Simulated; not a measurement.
**BaBrF: from a migration barrier to a jump rate**

Computed with DFT PBEsol, scalar-relativistic, plane waves, PAW. The runs took a 420 eV cutoff, a Γ-centred 4×4×4 mesh and Gaussian smearing (0.05 eV). No spin polarisation.

In a supercell of 24 sites an atom of F jumps into a neighbouring F vacancy, a = 3.15 Å from site to site in the perfect crystal, with a cell charge of +1 (uniform background, no finite-size correction). The half-way point, relaxed in its symmetry, lies 0.635 eV above the relaxed vacancy. Take it as the barrier; the order of the saddle wasn't checked, and the cell is small.

Task: With an assumed attempt frequency of 10¹³ s⁻¹, how often does the jump happen, and how fast does the vacancy diffuse?

Result: Transition-state theory gives Γ = ν exp(−E/k_BT), and one such jump direction contributes Γa²/6 to the vacancy's diffusion coefficient averaged over directions:

| T (K) | E/k_BT | Γ (1/s) | Γa²/6 (cm²/s) |
| --- | --- | --- | --- |
| 300 | 24.6 | 2.1 × 10^2 | 3.5 × 10^-14 |
| 600 | 12.3 | 4.6 × 10^7 | 7.7 × 10^-9 |
| 1000 | 7.4 | 6.3 × 10^9 | 1.0 × 10^-6 |
| 1500 | 4.9 | 7.3 × 10^10 | 1.2 × 10^-5 |

The rate reaches one jump a second at T = E/(k_B ln 10¹³) = 246 K. The number of equivalent jumps multiplies D if they link up through the crystal; a hop between two sites alone gives no long-range diffusion, which then waits on a higher barrier. In either case the atoms' own diffusion carries the vacancy concentration and a correlation factor besides. Rows above the melting point are formal, and so are rows where E/k_BT falls under about 3, since the theory needs rare jumps.

Task: How much does an error of 0.1 eV in the barrier matter?

Result: It multiplies the rate by exp(0.1 eV/k_BT): 48 at 300 K and 3.2 at 1000 K, more than the usual doubt about ν at low temperature.

Cost: 2 runs of about 21 core-minutes in all, on Arm Neoverse V2 (shared hosts).